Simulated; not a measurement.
Does Ba2ZrS4 in I4/mmm form from BaS and ZrS2?

Plane-wave DFT with scalar-relativistic PAW potentials, cutoff 420 eV, Γ-centred meshes chosen by cell and gap, Gaussian smearing with energies taken to zero width. Every cell was relaxed (cell and atoms) in a run of its own, within the symmetry of its start. Functional: PBE+D3(BJ).

The ternary relaxed to I4/mmm, 7 atoms in the computed cell, a = 4.942 Å, c = 15.657 Å; sites (symmetry × multiplicity) Ba 4mm × 4, Zr 4/mmm × 2, S 4mm × 4 + mmm. × 4.

Total energies hold large constants for each element; a whole number of eV per atom of each element is taken off below, which cancels in a balanced reaction.

| compound | lowest structure computed | structures tried | V (Å³/atom) | gap on mesh (eV) | E (eV per formula unit, common shift removed) |
| --- | --- | --- | --- | --- | --- |
| Ba2ZrS4 | I4/mmm | 1 | 27.31 | 0.58 | -14.9589 |
| BaS | Fm-3m | 1 | 32.16 | 2.19 | -4.4177 |
| ZrS2 | P-3m1 | 1 | 21.82 | 0.66 | -5.6692 |

Q: Balance the reaction and work out its energy at 0 K.

A: The balance is 2 BaS + ZrS2 → Ba2ZrS4. ΔE = -0.454 eV per formula unit, -65 meV/atom, and the volume changes by -1.5 %. The ternary lies below these binaries, so it can form from them; whether it is stable also hangs on other ternaries and on other oxidation states, which this balance leaves out. A lower form of a binary that wasn't tried would raise the value, and a lower form of the ternary would lower it.

Spin-orbit coupling is left out, which matters for the bands of heavy elements.

Time and hardware: 3 timed runs behind this (PBE+D3(BJ) cell relaxation; inputs of 2 to 7 atoms) took 6.8 to 50 s of wall time each, on 1 to 2 threads of Arm Neoverse V1 or Arm Neoverse V2. Launch command of the longest: `dft run input.yaml --threads 2 --pin off --max-ram 5120MiB --backend cpu --events-out ev --progress --plain --runs-dir out`. The hosts were shared, and the program was a development build.
